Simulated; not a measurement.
Layered crystal of ZrS3, relaxed:

```
Zr S
1.0
     5.08551    0.00000    0.02186
     0.00000    3.60947    0.00000
    -1.12838    0.00000    8.82803
Zr S
2 6
Direct
  0.28340 0.75000 0.65636
  0.71660 0.25000 0.34364
  0.87898 0.75000 0.16424
  0.12102 0.25000 0.83576
  0.23771 0.25000 0.44418
  0.76229 0.75000 0.55582
  0.52967 0.25000 0.83062
  0.47033 0.75000 0.16938
```

All numbers below come from DFT PBE+D3(BJ), scalar-relativistic, plane waves, PAW. Cutoff 420 eV; k points 6×8×4 on the computed 8-atom cell (Γ-centred); Gaussian smearing, width 0.02 eV; no spin polarisation.

Q: What does it cost to take out one layer and relax it free-standing?

A: 25.4 meV/Å² (58 meV/atom). The layer's area changes by +0.3 %. The gap on the mesh goes from 1.03 eV to 1.08 eV. The layer is isolated along c and computed on a 8×6×1 mesh.

Gaps are read on the k meshes alone.

Cost: of two of the runs behind this (PBE+D3(BJ) cell relaxation), the shorter needed 87 s of wall time and the longer 1.7 min, on 2 threads of Arm Neoverse V2 or Intel Xeon 6975P-C (Granite Rapids). Shared hosts; development build.
